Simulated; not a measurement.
# SnO₂: a line through a two-coordinate scan

One line of a two-coordinate grid on SnO₂ (I4_1/amd, No. 141; 6 atoms in the cell): volume per atom is varied, at c/a of the conventional cell = 2.722.

Computed with an electronic-structure code (DFT LDA, scalar-relativistic, plane waves, PAW, unless a step's input says otherwise).

5 further runs of the same task are left out: 1 that didn't finish, 4 set aside as unsound or not needed. Runs told in other sessions of the task aren't counted.

## (1) Starting point

The structure is tetragonal, space group I4_1/amd (No. 141). The conventional cell has a = 3.970 Å, b = 3.970 Å, c = 10.175 Å, α = 90.00°, β = 90.00°, γ = 90.00°. Sn (site symmetry -4m2) has 6 O at 2.04 to 2.07 Å in its first shell of neighbours. O (site symmetry 2mm) is surrounded by 3 Sn at 2.04 to 2.07 Å.

As a file:

```
CELL_PARAMETERS angstrom
-1.98495 1.98495 5.08770
1.98495 -1.98495 5.08770
1.98495 1.98495 -5.08770
ATOMIC_POSITIONS crystal
Sn 0.75000 0.25000 0.50000
Sn 0.00000 0.00000 0.00000
O 0.79700 0.79700 0.00000
O 0.95300 0.45300 0.50000
O 0.20300 0.20300 0.00000
O 0.54700 0.04700 0.50000
```

It goes back to an entry of the Materials Project, which need not be the stable form.

This cell was relaxed beforehand with the same method: volume 13.36 Å³/atom, gap on the mesh 1.76 eV.

## (2) Plan of the line

The energy is mapped over volume and the cell's shape.

- volume per atom: 5 values from 11.23 to 15.50 Å³
- c/a of the conventional cell: 5 values from 2.272 to 2.892

Relaxed at each point: the atoms inside the fixed cell. Energies count from the relaxed crystal. Points are written as (first, second).

## (3) Point (11.23 Å³, 2.722)

The input, input.yaml:

```yaml
crystal:
  lattice:
    - [-1.8356425679, 1.8356425679, 4.997353327]
    - [1.8356425679, -1.8356425679, 4.997353327]
    - [1.8356425679, 1.8356425679, -4.997353327]
  atoms:
    - { symbol: Sn, position: [0.75, 0.25, 0.5] }
    - { symbol: Sn, position: [0.0, 0.0, 0.0] }
    - { symbol: O, position: [0.7970017034, 0.7970017034, 0.0] }
    - { symbol: O, position: [0.9529982966, 0.4529982966, 0.5] }
    - { symbol: O, position: [0.2029982966, 0.2029982966, 0.0] }
    - { symbol: O, position: [0.5470017034, 0.0470017034, 0.5] }
basis:
  ecutwfc: 520.0
kpoints:
  mp_grid: { grid: [10, 10, 10] }
hamiltonian:
  xc: lda
  pseudopotentials: { kind: paw, paw: { folder: soft_1 } }
scf:
  occupations: { method: gaussian, width: 0.05 }
output:
  forces: true
  stress: true
  eigenvalues: true
relax:
  adjacent_minimum: "off"
  f_tol: 0.01
  max_steps: 30
```

The run is started by

```console
$ dft run input.yaml --threads 2 --pin off --max-ram 4096MiB --backend cpu --events-out ev --progress --plain --runs-dir out
```

The session goes on with these runs: the other points of the line.

Before running it: what results should come out? Wanted: for each run, volume per atom; energy; slope; pressure.

**Answer**, as computed:

| volume per atom (Å³) | step | energy (meV/atom) | slope (meV/atom per Å³) | pressure (GPa) | band gap on the k-mesh (eV) |
| --- | --- | --- | --- | --- | --- |
| 11.23 | 3 | 292 | −303 | 48 | 3.43 |
| 12.29 | 4 | 74 | −121 | 19 | 2.61 |
| 13.36 | 5 | 11 | −6 | 1 | 1.74 |
| 14.43 | 6 | 46 | 66 | −11 | 0.96 |
| 15.50 | 7 | 143 | 111 | −18 | 0.30 |

Energies count from the relaxed crystal. Slopes come from the forces (and the stress, where the cell changes), not from differences of energies.

Of the points computed the energy is lowest at 13.36 Å³, 11 meV/atom from the zero. Energies and slopes round the minimum, fitted together, put the minimum at 13.433 Å³, with a curvature of about 82 meV/atom per (Å³)². V·d²E/dV² there is about 180 GPa, a bulk modulus under this line's constraint. The well is lopsided: two grid steps out, the energy rises by 282 meV/atom towards smaller values and 132 meV/atom towards larger ones. The highest point computed, at 11.23 Å³, lies 282 meV/atom above the lowest. This is one cut through a surface in two coordinates; the map's lowest point lies off it.

The gaps are Kohn-Sham values of a semilocal functional, not quasiparticle or optical gaps. Such gaps usually fall short of the measured ones. Spin-orbit coupling is left out, though the cell holds Sn; it can move the gap.

Time and hardware: 7 of the runs behind this (inputs of 6 atoms; 1 unconverged or failed) lasted 26 s to 17 min of wall time each (median 44 s), on 2 threads of Arm Neoverse V1. The hosts were shared with other jobs. The program was a development build.
